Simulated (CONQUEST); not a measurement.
Crystal: ScAs.

```
CELL_PARAMETERS angstrom
3.86363 0.00000 0.00000
0.00000 3.86363 0.00000
0.00000 0.00000 5.46400
ATOMIC_POSITIONS crystal
As 0.00000 0.00000 0.50000
As 0.50000 0.50000 0.00000
Sc 0.00000 0.00000 0.00000
Sc 0.50000 0.50000 0.50000
```

Base run:

```yaml
Program: CONQUEST 1.3
Functional: PBE
Potentials_or_basis: PseudoDojo NC PBE, SZP, grid cutoff 150 Ha
k_mesh: 7 × 7 × 5
Occupations: fermi-dirac, width 0.05 eV
Spin: no spin polarisation
```

Its results: band gap on the k mesh none (metal or under the smearing width); pressure 1.9 GPa.

Problem. The run is repeated on the same cell with these changes: potentials or basis from PseudoDojo NC PBE, SZP, grid cutoff 150 Ha to PseudoDojo NC PBE, DZ, grid cutoff 150 Ha. What comes out?

Solution. Band gap on the k mesh none (metal or under the smearing width); pressure 0.7 GPa.

Caveats: the atomic basis is small; the basis of atomic orbitals isn't converged, which shifts pressures, moduli and gaps; the run breaks the cell's symmetry a little.

Cost: of two timed runs behind this (PBE single point), the shorter took 62 s of wall time and the longer 65 s, on one thread of Intel Xeon Platinum 8488C (Sapphire Rapids). Launch command: `OMP_NUM_THREADS=1 Conquest`. The hosts were shared with other jobs, which can slow a run.
